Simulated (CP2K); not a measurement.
# NbRh under changes of volume

One of the cells (15.383 Å³/atom); the others are scaled copies at fixed shape and fractional positions:

```xyz
2
Lattice="2.8420 0.0000 0.0000 0.0000 2.8420 0.0000 0.0000 0.0000 3.8090" Properties=species:S:1:pos:R:3 pbc="T T T"
Rh    1.4210    1.4210    1.9045
Nb    0.0000    0.0000    0.0000
```

```yaml
Program: CP2K 2026.2
Functional: PBEsol
Potentials_or_basis: POTENTIAL_UZH Rh GTH-PBE-q17, Nb GTH-PBE-q13; TZVP-MOLOPT-PBE-GTH basis
Density_cutoff: 6123 eV
k_mesh: 9 × 9 × 7
Occupations: fermi-dirac, width 0.05 eV
Spin: no spin polarisation
```

| volume (Å³/atom) | energy over the lowest point (meV/atom) | pressure (GPa) |
| --- | --- | --- |
| 14.460 | 55.36 | 19.0 |
| 14.767 | ? | ? |
| 15.075 | 7.33 | 6.5 |
| 15.383 | 0.00 | 1.3 |
| 15.690 | 2.30 | -3.5 |
| 15.998 | 13.23 | -7.7 |
| 16.306 | 31.91 | -11.5 |

What does the run at 14.767 Å³/atom give?

Energy over the lowest point 25.37 meV/atom; pressure 12.4 GPa.

Worked out: A Birch-Murnaghan fit of order 3 (a polynomial in V^(-2/3)) to the other rows has its minimum at 15.46 Å³/atom with B0 = V·E''(V) = 245 GPa and B' = 4.5 at fixed shape and positions, which overstates the stiffness. It gives 25.40 meV/atom at 14.767 Å³/atom, against the run's 25.37, and -dE/dV = 12.4 GPa, against 12.4.

Energies are extrapolated to zero smearing.

Caveats: the potentials were made for another functional, which shifts forces and pressure; the basis of atomic orbitals isn't converged, which shifts pressures, moduli and gaps.

Run times: 7 timed runs behind this (PBEsol single point; inputs of 2 atoms) needed 72 s to 2 min of wall time each (median 98 s), on one thread of Arm Neoverse V2. Launch command: `OMP_NUM_THREADS=1 cp2k.psmp -i nbrh_eos.inp -o nbrh_eos.out`. The hosts were shared with other jobs, which can slow a run.
